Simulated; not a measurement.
BaF2: the effect of functional

Crystal: BaF2.

```xyz
6
Lattice="4.4554 0.0000 0.0000 -2.2277 3.8585 0.0000 0.0000 0.0000 6.2167" Properties=species:S:1:pos:R:3 pbc="T T T"
Ba    2.2277    1.2862    4.6625
Ba    0.0000    2.5723    1.5542
F     0.0000    2.5723    4.6625
F     2.2277    1.2862    1.5542
F     0.0000    0.0000    0.0000
F     0.0000    0.0000    3.1083
```

The cell comes from a database or a generator and needn't be the stable form of this composition.

Alike in all runs:

| Property | Result |
| --- | --- |
| Program | unnamed code |
| Task | band structure |
| Potentials or basis | all-electron LAPW, scalar-relativistic |
| Basis error allowed | 0.002 eV/atom |
| k mesh | 7 × 7 × 5 |
| Occupations | fermi-dirac, width 0.05 eV |
| Spin | no spin polarisation |

Task: One run gave: gap on the mesh 5.69 eV; pressure -7.7 GPa. Which functional did it use?
A. r2SCAN
B. PBEsol
C. LDA

Result: C.

```csv
functional,cutoff,gap on the mesh (eV),pressure (GPa)
PBEsol,217 eV,5.80,-4.5
LDA,216 eV,5.69,-7.7
r2SCAN,217 eV,6.77,-3.2
```

Caveats: spin-orbit coupling is left out, which moves the levels of the heavy elements; the mesh misses the band edges, which the band path finds closer together (some runs).

Not every run made on this cell is shown here.

Wall time of the runs with 6 atoms in the input: LDA band structure, 17 s; PBEsol band structure, 17 s; r2SCAN band structure, 17 s. They ran on 4 threads of Arm Neoverse V2. This isn't a like-for-like benchmark. The hosts were shared, so the times are rough. The program was a development build.
